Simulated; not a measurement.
# NbN: a single-point run

Aim: a sound single-point run of NbN. The structure is shown as the input types it.

Method: DFT, PBE, all-electron LAPW, scalar-relativistic.

1 further run of the same task is left out (set aside as unsound or not needed). Runs told in other sessions of the task aren't counted.

### 1 The system as given

The structure is trigonal, space group R-3m (No. 166). Conventional cell: a = 3.088 Å, b = 3.088 Å, c = 7.678 Å, α = 90.00°, β = 90.00°, γ = 120.00°. Nb (site symmetry -3m) has 6 N at 2.19 Å in its first shell of neighbours. Around N (site symmetry -3m) lie 6 Nb at 2.19 Å.

Coordinates:

```cif
data_structure
_symmetry_space_group_name_H-M 'P 1'
_symmetry_Int_Tables_number 1
_cell_length_a 3.1191
_cell_length_b 3.1191
_cell_length_c 3.1191
_cell_angle_alpha 59.341
_cell_angle_beta 59.341
_cell_angle_gamma 59.341
_cell_volume 21.14
loop_
_atom_site_label
_atom_site_type_symbol
_atom_site_fract_x
_atom_site_fract_y
_atom_site_fract_z
_atom_site_occupancy
Nb1 Nb 0.50000 0.50000 0.50000 1
N1 N 0.00000 0.00000 0.00000 1
```

### 2 Running it

input.yaml

```yaml
crystal:
  lattice:
    - [0.021945, 2.2054725, 2.2054725]
    - [2.2054725, 0.021945, 2.2054725]
    - [2.2054725, 2.2054725, 0.021945]
  atoms:
    - { symbol: Nb, position: [0.5, 0.5, 0.5] }
    - { symbol: "N", position: [0.0, 0.0, 0.0] }
kpoints:
  mp_grid: { grid: [13, 13, 13] }
scf:
  occupations: { method: fermi_dirac, width: 0.08 }
  conv_thr: 0.3
  max_iter: 80
hamiltonian:
  xc: pbe
  pseudopotentials: { kind: all_electron, lapw: { basis_error: 0.00025 } }
output:
  forces: true
  stress: true
  eigenvalues: true
```

On the command line:

```sh
$ dft run input.yaml --threads 1 --pin off --max-ram 2048MiB --backend cpu --events-out ev --progress --plain --runs-dir out
```

**Question.** How will this run end, and is anything wrong with its input?

Nothing was computed: the input was turned down at the start. The line that matters: «line 13 column 3: unknown field `conv_thr`, expected one of max_iter, algorithm, n_extra_bands, self_checks, convergence, ...»

The suspect setting: scf.conv_thr is 0.3. A setting was typed under another program's name, or in the wrong section.

The cure: delete scf.conv_thr.
